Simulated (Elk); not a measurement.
## Doping Ge2Mo through the nuclear charge of Mo

Fractional nuclear charges stand for the mean of neighbouring elements (the virtual-crystal approximation); no such atom exists.

The cell is held:

```
cell (Å)
  -1.6601 1.6601 4.0932
  1.6601 -1.6601 4.0932
  1.6601 1.6601 -4.0932
atom  nuclear charge  fractional position
  1  32.00  0.6617 0.6617 0.0000
  2  32.00  0.3383 0.3383 0.0000
  3  42.00  0.0000 0.0000 0.0000
```

The cell is Materials Project entry mp-10201, used as a structure alone.

Computed with Elk 11.2.3 (with local patches); functional PBE, scalar-relativistic. Settings: a Γ-centred 13×13×13 k mesh, Fermi–Dirac smearing of 0.054 eV, R·Kmax = 7.5, lmax = 8, sphere radii Ge 2.32, Mo 2.51 bohr, no spin polarisation. Methods: all-electron APW+lo with Dirac cores.

Elk's basis wasn't converged run by run.

Atom 3 changes charge, and the electrons follow. A fractional atom takes the basis of the next heavier element. The Ge 3p3/2 level counts as depth below the Fermi level (valence top where gapped). N(EF) comes from the interpolated density of states, gaps from the mesh and a band path.

| charges | gap (eV) | N(EF), interpolated DOS (states/eV/atom) | sphere electrons − Z, atom 3 | interstitial electrons | Ge 3p3/2 (eV) |
| --- | --- | --- | --- | --- | --- |
| 42.00 (Mo) | 0.00 | 0.19 | -1.672 | 4.753 | 109.48 |
| 42.30 (Mo–Tc) | 0.00 | 0.25 | -1.618 | 4.723 | 109.80 |
| 42.49 (Mo–Tc) | 0.00 | ? | -1.583 | 4.702 | 109.89 |
| host + 0.49 e on a uniform background | 0.00 | 0.31 | -1.532 | ? | 110.20 |

Q: Fill in "N(EF), interpolated DOS (states/eV/atom)" for the row "42.49 (Mo–Tc)".

A: 0.35.

Q: What belongs in the row "host + 0.49 e on a uniform background", column "interstitial electrons"?

A: 4.907.

Q: Test the rigid-band picture on the row 42.30 (Mo–Tc).

A: It adds 0.30 electrons a cell. With a mean N(EF) of 0.66 states/eV a cell, rigid bands would move the Fermi level by +0.45 eV. The Ge 3p3/2 level deepens by +0.32 eV. The two needn't agree, since the added charge also shifts the potential at the watched atom.

Cost: 4 timed runs behind this (inputs of 3 atoms) took 91 to 92 s of wall time each, on one thread of Arm Neoverse V2. Launch command: `OMP_NUM_THREADS=1 elk`. The machines were shared with other jobs.
